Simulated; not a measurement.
Mo3Se4 — electric field gradients

The cell is a COD entry, ions relaxed with PBE at fixed cell.

Space group R-3:H (No. 148); a = 9.5450, c = 11.2100 Å, γ = 120.00°.

```csv
site,Wyckoff,site symmetry,x,y,z
Mo,18f,1,0.8288,0.8484,0.3944
Se7,18f,1,0.9615,0.6706,0.4181
Se13,6c,3.,0.0000,0.0000,0.2137
```

One atom of each set is listed; the run and its k-mesh use a cell of 14 atoms with edges of 6.66, 6.66, 6.66 Å.

The numbers come from a DFT calculation (PBE, plane waves and PAW (field gradients read without the response of the frozen cores, which leaves them typically 4 to 6 % off), scalar-relativistic, 420 eV cutoff, Γ-centred 5×5×5 k-points, Fermi–Dirac smearing 0.05 eV).

C_Q = eQV_zz/h, which is 24.18 MHz for Q = 1 b and V_zz = 10²¹ V/m²; η = (V_xx − V_yy)/V_zz.

Mo-97: I = 5/2, Q = 255.0 mb. Nuclear quadrupole moments: year-2017 set (Pyykkö).

```json
{"site": "Mo", "atoms": "6", "first shell": "5 Se at 2.54–2.61 Å; also 4 Mo at 2.68–2.83 Å", "V_zz (10²¹ V/m²)": "3.36", "η": "0.60", "C_Q (MHz)": "20.7"}
{"site": "Se7", "atoms": "6", "first shell": "4 Mo at 2.54–2.61 Å", "V_zz (10²¹ V/m²)": "-8.42", "η": "0.75", "C_Q (MHz)": "–"}
{"site": "Se13", "atoms": "2", "first shell": "3 Mo at 2.55 Å", "V_zz (10²¹ V/m²)": "-3.25", "η": "0.00", "C_Q (MHz)": "–"}
```

An axis of threefold or higher order runs through Se13, so V_zz lies along it and η is zero.

Se has no stable isotope with a ground-state quadrupole moment in the table, so no C_Q is given.

With no gap above 0.1 eV, as in a metal, the gradients can converge slowly in k. Without spin–orbit coupling (the program notes it for Mo) the gradients can shift by some per cent, and by up to a factor of two, as the program warns.

Timing: the run behind this (14 atoms in its input) took 2.3 min of wall time on one thread of Intel Xeon Platinum 8259CL (Skylake/Cascade Lake), with a peak memory of 1.1 GiB. Command: `dft run input.yaml --threads 1 --pin off --max-ram 3072MiB --backend cpu --events-out ev --progress --plain --runs-dir out`. The host was shared, so the time is rough. The program was a development build.
